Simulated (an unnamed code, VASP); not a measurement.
# TaS: VASP beside the unnamed code

```
Ta S
1.0
     3.28089    0.00000    0.00000
    -1.64044    2.84133    0.00000
     0.00000    0.00000    3.33271
Ta S
1 1
Direct
  0.66667 0.33333 0.00000
  0.00000 0.00000 0.50000
```

The cell comes from a database or a generator and needn't be the stable form of this composition.

Alike in both runs: task band structure; functional PBE; k mesh 9 × 9 × 8; occupations fermi-dirac, width 0.05 eV; no spin polarisation.

```csv
,VASP,unnamed code
version,VASP 6.6.1,unnamed code
potentials or method,"VASP PAW PBE potentials, release 64 (Ta_pv, S)",unnamed-code PAW
plane-wave cutoff (eV),520,420
valence electrons in the cell,17,19
```

The unnamed code gave:

```
gap on the k mesh at the Fermi level (eV)       : none
pressure (GPa)                                  : -0.4
largest component of the traceless stress (GPa) : 0.43
```

Task: Estimate VASP's values.

Result: gap on the k mesh at the Fermi level (eV): none; pressure (GPa): -0.2; largest component of the traceless stress (GPa): 0.51.

A gap of «none» marks a metal or a gap that the smearing closes. The two sets of potentials don't hold the same shells in valence.

Caveats: spin-orbit coupling is left out, which moves the levels of the heavy elements.

How long it took:

- unnamed code: 4.3 s of wall time on 2 threads of an Arm Neoverse V1, started by `dft run input.yaml --threads 2 --pin off --max-ram 5632MiB --backend cpu --events-out ev --progress --plain --runs-dir out`.

Each time is that of a single run on a host shared with other jobs, which can slow it. A run may also have computed things that aren't shown. The unnamed code was a development build.
